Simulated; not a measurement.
# Relaxation of YTe

Method: DFT r2SCAN, scalar-relativistic, plane waves, PAW. Run with 500 eV cutoff, 12×12×12 k-mesh, Gaussian smearing of 0.10 eV, no spin polarisation.

What was changed: relaxed at 3 GPa.

A cell with an odd number of electrons and no spin polarisation is a metal by construction and may be lower with spin.

Command:

```bash
dft run input.yaml --threads 1 --pin off --max-ram 2560MiB --backend cpu --events-out ev --progress --plain --runs-dir out
```

Input:

```yaml
crystal:
  lattice:
    - [0.0, 3.0534597221, 3.0534597221]
    - [3.0534597221, 0.0, 3.0534597221]
    - [3.0534597221, 3.0534597221, 0.0]
  atoms:
    - { symbol: "Y", position: [0.0, 0.0, 0.0] }
    - { symbol: Te, position: [0.5, 0.5, 0.5] }
basis:
  ecutwfc: 500
kpoints:
  mp_grid: { grid: [12, 12, 12] }
hamiltonian:
  xc: r2scan
scf:
  occupations: { method: gaussian, width: 0.1 }
output:
  forces: true
  stress: true
  eigenvalues: true
relax:
  adjacent_minimum: "off"
  f_tol: 0.008
  max_steps: 50
  cell: { stress_tol: 0.08, p_target: 3.0 }
```

F is the free energy. Steps run on the plane waves of an earlier cell, but the last one, and at times one on the way, on a freshly chosen basis, so a repeated geometry can differ a little in energy. The relaxation lowers the enthalpy F + PV at the target pressure, so F itself can rise.

Steps:

```tsv
step	F − F(1) (eV)	largest force component (eV/Å)	V (Å³/atom)	P (GPa)
1	0.0000	0.000	28.469	1.98
2	0.0310	0.000	27.659	4.26
3	0.0112	0.000	28.102	2.97
4	0.0113	0.000	28.102	2.97
```

Relaxed structure:

```xyz
2
Lattice="0.0000 3.0403 3.0403 3.0403 0.0000 3.0403 3.0403 3.0403 0.0000" Properties=species:S:1:pos:R:3 pbc="T T T"
Y     0.0000    0.0000    0.0000
Te    3.0403    3.0403    3.0403
```

It takes space group Fm-3m (No. 225, cubic). The conventional cell has a = 6.081 Å, b = 6.081 Å, c = 6.081 Å, α = 90.00°, β = 90.00°, γ = 90.00°. Around Y (site symmetry m-3m) lie 6 Te at 3.04 Å. Te (site symmetry m-3m) has 6 Y at 3.04 Å as nearest neighbours.

The run converged. The run took 12 s on 1 thread of AMD EPYC 9R45 96-Core Processor (Zen 5), with other jobs on the host, peak memory 0.69 GiB.